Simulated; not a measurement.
The system is Sr.

```
Sr
1.0
    -2.43500    2.43500    2.43500
     2.43500   -2.43500    2.43500
     2.43500    2.43500   -2.43500
Sr
1
Direct
  0.00000 0.00000 0.00000
```

This isn't the form of Sr at room conditions, which is fcc.

Base run:

| Property | Result |
| --- | --- |
| Program | unnamed code |
| Functional | r2SCAN |
| Potentials or basis | all-electron LAPW, scalar-relativistic |
| Cutoff | 80 eV |
| Density cutoff | 321 eV |
| Basis error allowed | 0.0005 eV/atom |
| k mesh | 8 × 8 × 8 |
| Occupations | fermi-dirac, width 0.15 eV |
| Spin | collinear spin, ferromagnetic start |
| Starting moments | [0.5] μB |

Its results: pressure -0.3 GPa; net moment 0.00 μB per cell.

Task: The run is repeated on the same cell with these changes: functional from r2SCAN to LDA; occupations from fermi-dirac, width 0.15 eV to methfessel-paxton, width 0.15 eV. What comes out?

Result: Pressure -2.0 GPa; net moment 0.00 μB per cell.

Caveats: the cell was measured hot, at 901 K.

Not every run made on this cell is shown here.

Wall times: LDA band structure, 7.1 s; r2SCAN band structure, 12 s. They ran on one thread of Arm Neoverse V1. The times give a sense of scale, and aren't a controlled comparison. The hosts were shared, and the program was a development build.
